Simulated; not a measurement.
# MnGa4: how settings move the results

One table from this session's results is given with a row withheld; the runs are named, their logs left out.

Program: an electronic-structure code. Level of theory: DFT r2SCAN, scalar-relativistic, plane waves, PAW. These are calculated values, not measurements.

2 further runs of the same task are left out: 1 that didn't finish, 1 set aside as unsound or not needed. Runs told in other sessions of the task aren't counted.

**Starting point**

The structure is cubic, space group Im-3m (No. 229). The conventional cell has a = 5.544 Å, b = 5.544 Å, c = 5.544 Å, α = 90.00°, β = 90.00°, γ = 90.00°. Mn (site symmetry m-3m) has 8 Ga at 2.40 Å in its first shell of neighbours. Ga (site symmetry -3m) has 2 Mn at 2.40 Å in its first shell of neighbours.

Structure file:

```
CELL_PARAMETERS angstrom
-2.77186 2.77186 2.77186
2.77186 -2.77186 2.77186
2.77186 2.77186 -2.77186
ATOMIC_POSITIONS crystal
Mn 0.00000 0.00000 0.00000
Ga 0.00000 0.00000 0.50000
Ga 0.00000 0.50000 0.00000
Ga 0.50000 0.00000 0.00000
Ga 0.50000 0.50000 0.50000
```

The structure comes from the Materials Project (structure only); it is used as listed.

**The base input**

File input.yaml:

```yaml
crystal:
  lattice:
    - [-2.77186439, 2.77186439, 2.77186439]
    - [2.77186439, -2.77186439, 2.77186439]
    - [2.77186439, 2.77186439, -2.77186439]
  atoms:
    - { symbol: Mn, position: [0.0, 0.0, 0.0], spin: 1.24 }
    - { symbol: Ga, position: [0.0, 0.0, 0.5] }
    - { symbol: Ga, position: [0.0, 0.5, 0.0] }
    - { symbol: Ga, position: [0.5, 0.0, 0.0] }
    - { symbol: Ga, position: [0.5, 0.5, 0.5] }
basis:
  ecutwfc: 500
kpoints:
  mp_grid: { grid: [10, 10, 10] }
hamiltonian:
  xc: r2scan
scf:
  occupations: { method: gaussian, width: 0.1 }
output:
  forces: true
  stress: true
  eigenvalues: true
  populations: true
magnetization:
  spin_polarized: true
```

Its results, from an earlier run: -3813.1259 eV/atom at zero smearing, pressure 0.18 GPa, largest force 0.000 eV/Å, no gap on the mesh, site moments Mn +1.14 μB, in 20 SCF cycles and 2.3 min.

The first run:

File input.yaml:

```yaml
crystal:
  lattice:
    - [-2.77186439, 2.77186439, 2.77186439]
    - [2.77186439, -2.77186439, 2.77186439]
    - [2.77186439, 2.77186439, -2.77186439]
  atoms:
    - { symbol: Mn, position: [0.0, 0.0, 0.0], spin: 1.26 }
    - { symbol: Ga, position: [0.0, 0.0, 0.5] }
    - { symbol: Ga, position: [0.0, 0.5, 0.0] }
    - { symbol: Ga, position: [0.5, 0.0, 0.0] }
    - { symbol: Ga, position: [0.5, 0.5, 0.5] }
basis:
  ecutwfc: 500
kpoints:
  mp_grid: { grid: [1, 1, 1] }
hamiltonian:
  xc: r2scan
scf:
  occupations: { method: gaussian, width: 0.1 }
output:
  forces: true
  stress: true
  eigenvalues: true
  populations: true
magnetization:
  spin_polarized: true
```

Command:

```console
$ dft run input.yaml --threads 1 --pin off --max-ram 2560MiB --backend cpu --events-out ev --progress --plain --runs-dir out
```

Steps of the session up to this table: K-point mesh set to 1×1×1; K-point mesh set to 2×2×2; K-point mesh set to 4×4×4; K-point mesh set to 6×6×6; K-point mesh: 8×8×8; K-point mesh set to 12×12×12; K-point mesh: 14×14×14; K-point mesh: 16×16×16.

One table of the session follows, with a row left open; its other results are not shown here.

It belongs to the step «What the k-point mesh changes». 

```
    mesh  ΔE (meV/atom)  pressure (GPa)
   1×1×1           2198           19.56
   2×2×2          -61.0           -2.51
   4×4×4          -1.85            0.22
   6×6×6           2.99            0.17
   8×8×8          -1.14            0.05
10×10×10           0.24            0.18
12×12×12          -0.33            0.04
14×14×14              ?               ?
16×16×16           0.00            0.09
```

**Question.** Estimate the row for 14×14×14.

**Answer.** ΔE (meV/atom): -0.22; pressure (GPa): 0.09. In the column «ΔE (meV/atom)» it lies between 12×12×12 (-0.33) and 16×16×16 (0.00).

Caveats from the session: The error changes sign along the series, since a k mesh isn't variational, and a metal needs dense meshes to resolve its Fermi surface. The magnetic state reached may not be the lowest one. Warnings in the runs' records: stability check not made.

Run times: 9 of the runs behind this (r2SCAN single point; inputs of 5 atoms) took 13 s to 7.4 min of wall time each (median 85 s), on one thread of Intel Xeon at 2.5 GHz (Skylake/Cascade Lake). The hosts were shared, and the program was a development build.
